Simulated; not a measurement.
Density of states of CaIr$_{2}$ (Fd-3m, a = 7.578 Å, b = 7.578 Å, c = 7.578 Å, α = 90.00°, β = 90.00°, γ = 90.00°), in states per eV and primitive cell, averaged over bins of 0.5 eV. Level of theory: DFT PBE, scalar-relativistic, plane waves, PAW.

Settings: cutoff 420 eV, Γ-centred mesh 8×8×8 on the computed 6-atom cell, Gaussian smearing of 0.10 eV; no spin polarisation.

The cell is relaxed at this level. The states (both spins) are summed by tetrahedra on a 12×12×12 mesh at the self-consistent density. Energies are bin centres; the table starts no lower than −8 eV and ends at 6 eV, or lower where the solved bands end.

It is a metal at this level.

```
E − E_F (eV) total Ir 5d Ir 6s Ca 4s Ir 5p
       -7.80   0.54   0.17   0.30   0.06   0.00
       -7.30   1.08   0.38   0.61   0.06   0.01
       -6.80   1.23   0.46   0.70   0.03   0.01
       -6.30   0.86   0.33   0.49   0.01   0.01
       -5.80   0.34   0.15   0.17   0.01   0.00
       -5.30   3.44   2.26   0.99   0.13   0.01
       -4.80   4.60   3.44   0.84   0.24   0.02
       -4.30   6.54   5.20   0.79   0.41   0.02
       -3.80   7.37   6.24   0.64   0.33   0.02
       -3.30   9.64   8.49   0.49   0.37   0.03
       -2.80   6.89   5.86   0.59   0.13   0.02
       -2.30   7.66   6.20   0.76   0.25   0.02
       -1.80   6.92   5.74   0.54   0.13   0.02
       -1.30   6.37   5.09   0.60   0.13   0.01
       -0.80   7.25   6.31   0.39   0.08   0.01
       -0.30   8.25   7.66   0.23   0.02   0.01
        0.20   4.53   4.11   0.13   0.01   0.00
        0.70   2.29   1.76   0.09   0.04   0.00
        1.20   4.76   2.58   0.36   0.69   0.01
        1.70   3.02   1.01   0.15   0.80   0.00
        2.20   2.21   0.42   0.10   0.63   0.00
        2.70   1.08   0.66   0.01   0.00   0.00
        3.20   4.03   0.95   0.11   0.02   0.00
        3.70  10.26   1.97   1.01   0.09   0.00
        4.20   3.37   0.40   0.18   0.03   0.00
        4.70   2.21   0.15   0.03   0.09   0.00
        5.20   2.59   0.14   0.02   0.11   0.00
        5.70   3.60   0.12   0.04   0.05   0.00
```

The columns after the total are the main Löwdin projections on the occupied valence shells of the potentials; 2 others are left out. The rest of the total lies in those, in shells that are empty in the free atom, which aren't projected, and between the atoms.

Spin-orbit coupling is left out, which matters for the bands of heavy elements.

Whether CaIr2 exists in this form wasn't checked.

Cost: 1 run of about 0.76 core-minutes, on Intel Xeon 6975P-C (Granite Rapids) (shared hosts).